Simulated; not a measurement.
## ScHO₂: a sublattice moved along a line

The calculation used DFT PBEsol, scalar-relativistic, plane waves, PAW. The runs took a 420 eV cutoff, a Γ-centred 9×9×9 mesh and Gaussian smearing (0.05 eV). No spin polarisation. Energies are free energies at this smearing, counted from the undisturbed cell; pressure is positive in compression.

The starting cell (as given, not relaxed at this level; it stands at -5.4 GPa, and it needn't be the usual structure):

```
Sc H O
1.0
     1.61659    0.93334    4.53092
    -1.61659    0.93334    4.53092
     0.00000   -1.86668    4.53092
Sc H O
1 1 2
Direct
  0.00000 0.00000 0.00000
  0.50000 0.50000 0.50000
  0.58970 0.58970 0.58970
  0.41030 0.41030 0.41030
```

Every Sc atom is moved by x along the Cartesian unit vector (0.577, 0.577, 0.577); the cell and all other atoms stay fixed.

```
  x (Å)  ΔE (meV/cell) force along x on the moved atoms (eV/Å) pressure (GPa) gap on the mesh (eV)
-0.3000          403.4                                     2.89            -0.1                  4.05
-0.1500           94.8                                     1.29            -4.1                  4.03
 0.0000            0.0                                     0.00            -5.4                  3.96
 0.2250          219.2                                    -2.04            -2.4                  4.06
```

Time and hardware: 4 of the runs behind this (PBEsol single point; inputs of 4 atoms) took 2 to 15 s of wall time each, on one thread (processor not recorded). The program was a development build.
